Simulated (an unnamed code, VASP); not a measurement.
# Cross-check of Th3Ga2 between VASP and the unnamed code, part 2 of 2

Wanted: the spread between two codes on one cell, functional and k mesh. Of the first pair: The structure shown is the start of the unnamed-code relaxation below; VASP solves that cell, so the two are compared at the walk's first step.

VASP 6.6.1 and the unnamed code.

So far: Set-up; the unnamed code: relaxation, PBEsol; VASP: single point, PBEsol, start cell, pair 1.

## (3) VASP: single point, PBEsol, start cell, pair 1 (continued)

Level of this step: PBEsol; plane waves and PAW (Th, Ga_d) (VASP).

Numbers of over 12 decimals in the logs are rounded to 6 here.

OUTCAR, selected parts (step 3):

```text
ion  position               nearest neighbor table
   1  0.000  0.000  0.000-   7 3.20   8 3.20   9 3.20  10 3.20   3 3.63   4 3.63   5 3.63   6 3.63
                             3 3.63   4 3.63   5 3.63   6 3.63
   2  0.500  0.500  0.000-   7 3.20   8 3.20   9 3.20  10 3.20   3 3.63   4 3.63   5 3.63   6 3.63
                             3 3.63   4 3.63   5 3.63   6 3.63
   3  0.177  0.677  0.500-   7 3.14   7 3.14  10 3.20   8 3.20   8 3.20  10 3.20   2 3.63   2 3.63
                             1 3.63   1 3.63
   4  0.323  0.177  0.500-   8 3.14   8 3.14   9 3.20   7 3.20   7 3.20   9 3.20   2 3.63   2 3.63
                             1 3.63   1 3.63
   5  0.823  0.323  0.500-   9 3.14   9 3.14  10 3.20   8 3.20   8 3.20  10 3.20   2 3.63   2 3.63
                             1 3.63   1 3.63
   6  0.677  0.823  0.500-  10 3.14  10 3.14   7 3.20   7 3.20   9 3.20   9 3.20   2 3.63   2 3.63
                             1 3.63   1 3.63
   7  0.383  0.883  0.000-   9 2.65   3 3.14   3 3.14   4 3.20   6 3.20   4 3.20   6 3.20   2 3.20
                             1 3.20
   8  0.117  0.383  0.000-  10 2.65   4 3.14   4 3.14   3 3.20   3 3.20   5 3.20   5 3.20   2 3.20
                             1 3.20
   9  0.617  0.117  0.000-   7 2.65   5 3.14   5 3.14   4 3.20   4 3.20   6 3.20   6 3.20   2 3.20
                             1 3.20
  10  0.883  0.617  0.000-   8 2.65   6 3.14   6 3.14   5 3.20   3 3.20   5 3.20   3 3.20   2 3.20
                             1 3.20

  LATTYP: Found a simple tetragonal cell.
 ALAT       =     8.0000000000
 C/A-ratio  =     0.5280000000

 Subroutine GETGRP returns: Found 16 space group operations
 (whereof  8 operations were pure point group operations)

The static configuration has the point symmetry C_4h.
 The point group associated with its full space group is D_4h.

 Found     50 irreducible k-points:

   k-points           NKPTS =     50   k-points in BZ     NKDIM =     50   number of bands    NBANDS=     76

   dimension x,y,z NGX =    54 NGY =   54 NGZ =   28
   dimension x,y,z NGXF=   108 NGYF=  108 NGZF=   56

   ENCUT  =  400.0 eV  29.40 Ry    5.42 a.u.  13.05 13.05  6.89*2*pi/ulx,y,z

   NELECT =     124.0000    total number of electrons

 k-points in reciprocal lattice and weights: Automatic mesh
   0.00000000  0.00000000  0.00000000       0.003
   0.16666667  0.00000000  0.00000000       0.014
   0.33333333  0.00000000  0.00000000       0.014
   0.50000000  0.00000000  0.00000000       0.007
   0.16666667  0.16666667  0.00000000       0.014
   0.33333333  0.16666667  0.00000000       0.028
   0.50000000  0.16666667  0.00000000       0.014
   0.33333333  0.33333333  0.00000000       0.014
   0.50000000  0.33333333  0.00000000       0.014
[...]
0.50000000  0.33333333  0.50000000       0.014
   0.50000000  0.50000000  0.50000000       0.003

 average (electrostatic) potential at core
       1 -58.4886       2 -58.4886       3 -58.5867       4 -58.5867       5 -58.5867
       6 -58.5867       7 -62.5646       8 -62.5646       9 -62.5646      10 -62.5646

 E-fermi :   6.6578

 k-point     1 :       0.0000    0.0000    0.0000
  band No.  band energies     occupation
    ...
     59       5.8959      2.00000
     60       6.0841      2.00000
     61       6.2332      2.00000
     62       6.2332      2.00000
     63       6.6968      0.58163
     64       7.1472      0.00000
     65       7.3528      0.00000
     66       7.4919      0.00000
     67       7.4919      0.00000
     68       7.8212      0.00000
    ...

 k-point     2 :       0.1667    0.0000    0.0000
  band No.  band energies     occupation
    ...
     58       5.8884      2.00000
     59       5.9935      2.00000
     60       6.1781      2.00000
     61       6.2806      2.00000
     62       6.4632      1.99407
     63       6.8841      0.00137
     64       7.0969      0.00000
     65       7.3467      0.00000
     66       7.3474      0.00000
     67       7.4419      0.00000
    ...

 k-point     3 :       0.3333    0.0000    0.0000
  band No.  band energies     occupation
    ...
     57       5.6893      2.00000
     58       5.8295      2.00000
     59       6.2586      2.00000
     60       6.5759      1.75318
     61       6.6300      1.30523
     62       6.8416      0.00933
     63       6.9988      0.00000
     64       7.0712      0.00000
     65       7.2072      0.00000
     66       7.2931      0.00000
    ...

  Total       -5.2357580     -5.2357580     -5.0980882      0.0000000      0.0000000     -0.0000000
  in kB      -31.0303208    -31.0303208    -30.2144045      0.0000000      0.0000000     -0.0000000
  external PRESSURE =     -30.7583487 kB  Pullay stress =       0.0000000 kB

  energy-cutoff  :      400.00
  volume of cell :      270.34
      direct lattice vectors                 reciprocal lattice vectors
     8.000000000  0.000000000  0.000000000     0.125000000  0.000000000  0.000000000
     0.000000000  8.000000000  0.000000000     0.000000000  0.125000000  0.000000000
     0.000000000  0.000000000  4.224000000     0.000000000  0.000000000  0.236742424

 POSITION                                       TOTAL-FORCE (eV/Angst)
 -----------------------------------------------------------------------------------
      0.00000      0.00000      0.00000        -0.000000     -0.000000      0.000000
      4.00000      4.00000      0.00000        -0.000000     -0.000000      0.000000
      1.41440      5.41440      2.11200        -0.006528     -0.006528      0.000000
      2.58560      1.41440      2.11200         0.006528     -0.006528     -0.000000
      6.58560      2.58560      2.11200         0.006528      0.006528      0.000000
      5.41440      6.58560      2.11200        -0.006528      0.006528      0.000000
      3.06160      7.06160      0.00000        -0.023271     -0.023271     -0.000000
      0.93840      3.06160      0.00000         0.023271     -0.023271      0.000000
      4.93840      0.93840      0.00000         0.023271      0.023271      0.000000
      7.06160      4.93840      0.00000        -0.023271      0.023271     -0.000000
 -----------------------------------------------------------------------------------
    total drift:                                0.000000      0.000000     -0.000000

  FREE ENERGIE OF THE ION-ELECTRON SYSTEM (eV)
  ---------------------------------------------------
  free  energy   TOTEN  =       -66.1389280968 eV

  energy  without entropy=      -66.0591396268  energy(sigma->0) =      -66.09903386

 total charge
# of ion       s       p       d       f       tot
--------------------------------------------------
    1        2.177   5.729   1.228   0.263   9.397
    2        2.177   5.729   1.228   0.263   9.397
    3        2.145   5.770   1.176   0.234   9.325
    4        2.145   5.770   1.176   0.234   9.325
    5        2.145   5.770   1.176   0.234   9.325
    6        2.145   5.770   1.176   0.234   9.325
    7        0.946   0.846   9.936   0.000  11.728
    8        0.946   0.846   9.936   0.000  11.728
    9        0.946   0.846   9.936   0.000  11.728
   10        0.946   0.846   9.936   0.000  11.728
--------------------------------------------------
tot         16.718  37.924  46.904   1.461 103.007

[... 3 further parts left out ...]
```

The run ends at a pressure of -3.08 GPa, with forces up to 0.033 eV/Å.

## (4) Comparison

Known differences besides the potentials themselves: the cutoff is 420 eV in the unnamed code and 400 eV in VASP; the unnamed code makes its cores anew for this functional, VASP keeps those of its PBE data sets. Total energies have different zeros and are not compared.

The largest component of a force difference here is 6 meV/Å.

## (5) the unnamed code: relaxation, PBEsol

This run makes the geometry at which the two programs are then compared.

The structure compared here is the end of the unnamed-code relaxation.

This is the run of step 2 again, met here at its other cell.

## (6) VASP: single point, PBEsol, cell relaxed in part, pair 2

The same cell, functional, mesh and smearing now go to VASP, with its own data sets.

Input file INCAR:

```
SYSTEM = Th3Ga2
PREC = Accurate
ENCUT = 500
EDIFF = 1E-06
NELM = 200
ISMEAR = 0
SIGMA = 0.1
LREAL = .FALSE.
ALGO = Normal
GGA = PS
NBANDS = 76
LASPH = .TRUE.
LORBIT = 11
LWAVE = .FALSE.
LCHARG = .FALSE.
ISIF = 2
GGA_COMPAT = .FALSE.
LMAXMIX = 6
KPAR = 2
```

Input file POSCAR:

```
Th3Ga2
1.0
    7.9884577956      0.0000000000      0.0000000000
    0.0000000000      7.9884577956      0.0000000000
    0.0000000000      0.0000000000      4.2362149967
Th Ga
6 4
Direct
    0.0000000000      0.0000000000      0.0000000000
    0.5000000000      0.5000000000      0.0000000000
    0.1760446054      0.6760446054      0.5000000000
    0.3239553946      0.1760446054      0.5000000000
    0.8239553946      0.3239553946      0.5000000000
    0.6760446054      0.8239553946      0.5000000000
    0.3817012091      0.8817012091      0.0000000000
    0.1182987909      0.3817012091      0.0000000000
    0.6182987909      0.1182987909      0.0000000000
    0.8817012091      0.6182987909      0.0000000000
```

Input file KPOINTS:

```
Automatic mesh
0
Gamma
6 6 8
0 0 0
```

PAW data sets: Th and Ga_d (PBE family, release 64).

Started as:

```console
> mpirun -np 2 vasp_std
```

The program printed:

```text
[banner, memory and clock lines left out]
running    2 mpi-ranks, on    1 nodes
[...]
[... a notice as in an earlier step ...]

 LDA part: xc-table for (Slater+PW92), standard interpolation
 POSCAR, INCAR and KPOINTS ok, starting setup
[...]
entering main loop
       N       E                     dE             d eps       ncg     rms          rms(c)
DAV:   1     0.162188140758E+04    0.16219E+04   -0.49598E+04  7852   0.206E+03
DAV:   2     0.334256329767E+03   -0.12876E+04   -0.12394E+04  8824   0.604E+02
DAV:   3    -0.212948855683E+02   -0.35555E+03   -0.34622E+03  9872   0.229E+02
DAV:   4    -0.701282820030E+02   -0.48833E+02   -0.47624E+02 11912   0.863E+01
[...]
DAV:  15    -0.661395480000E+02    0.63639E-05   -0.14512E-05 10852   0.144E-02    0.366E-02
DAV:  16    -0.661395490602E+02   -0.10602E-05   -0.15380E-06  6112   0.560E-03    0.149E-02
DAV:  17    -0.661395486136E+02    0.44660E-06   -0.56576E-07  5696   0.441E-03
   1 F= -.66139549E+02 E0= -.66100119E+02  d E =-.788585E-01
```

Parts of OUTCAR (step 6):

```text
  Total       -4.8976662     -4.8976662     -5.0304135      0.0000000      0.0000000      0.0000000
  in kB      -29.0265809    -29.0265809    -29.8133230      0.0000000      0.0000000      0.0000000
  external PRESSURE =     -29.2888283 kB  Pullay stress =       0.0000000 kB

 POSITION                                       TOTAL-FORCE (eV/Angst)
 -----------------------------------------------------------------------------------
      0.00000      0.00000      0.00000         0.000000      0.000000     -0.000000
      3.99423      3.99423      0.00000         0.000000      0.000000     -0.000000
      1.40632      5.40055      2.11811         0.001199      0.001199     -0.000000
      2.58790      1.40632      2.11811        -0.001199      0.001199      0.000000
      6.58213      2.58790      2.11811        -0.001199     -0.001199     -0.000000
      5.40055      6.58213      2.11811         0.001199     -0.001199     -0.000000
      3.04920      7.04343      0.00000         0.006537      0.006537      0.000000
      0.94502      3.04920      0.00000        -0.006537      0.006537     -0.000000
      4.93925      0.94502      0.00000        -0.006537     -0.006537     -0.000000
      7.04343      4.93925      0.00000         0.006537     -0.006537      0.000000
 -----------------------------------------------------------------------------------
    total drift:                                0.000000      0.000000      0.000000

  FREE ENERGIE OF THE ION-ELECTRON SYSTEM (eV)
  ---------------------------------------------------
  free  energy   TOTEN  =       -66.1395486136 eV

  energy  without entropy=      -66.0606901266  energy(sigma->0) =      -66.10011937

[... 1 part as in an earlier step ...]

[... 2 further parts left out ...]
[key lines of the parts left out:]
E-fermi :   6.6636
```

The run ends at a pressure of -2.93 GPa, with forces up to 0.0092 eV/Å.

## (7) Comparison

What differs besides the data sets and the points named for the pairs above, as far as they apply: the cutoff is 420 eV in the unnamed code and 500 eV in VASP; the unnamed code's pressure holds a Pulay correction, VASP's none. Total energies have different zeros and are not compared.

The two programs side by side:

```
      quantity  unnamed  VASP  difference
pressure (GPa)   -3.11  -2.93       -0.18
```

The largest component of a force difference here is 5 meV/Å.

## (8) Outcome

| Item | Value |
| --- | --- |
| r.m.s. force difference (single point, PBEsol, start cell, pair 1) | 3.8 meV/Å |
| difference in pressure (single point, PBEsol, cell relaxed in part, pair 2) | -0.18 GPa |

What this shows: The r.m.s. force difference is 3.8 meV/Å (single point, PBEsol, start cell, pair 1), within the 12 meV/Å picked in this series as the mark of a large difference. How closely two codes agree says nothing of how well the functional describes the real material.

[Lines on the potential files, build, host, timing and source positions are cut from VASP's logs without a mark.]

[Logs are printed without paths, hosts, clocks, repeated set-up lines and the standing remarks that a program may print on its own settings, such as how far it seeks lower states.]

[Hosts, paths, dates, database ids (printed as entryN), source tags and the programs' standing remarks are cut or masked in the printed files.]

[VASP runs that did not converge can be left out without a line of their own.]
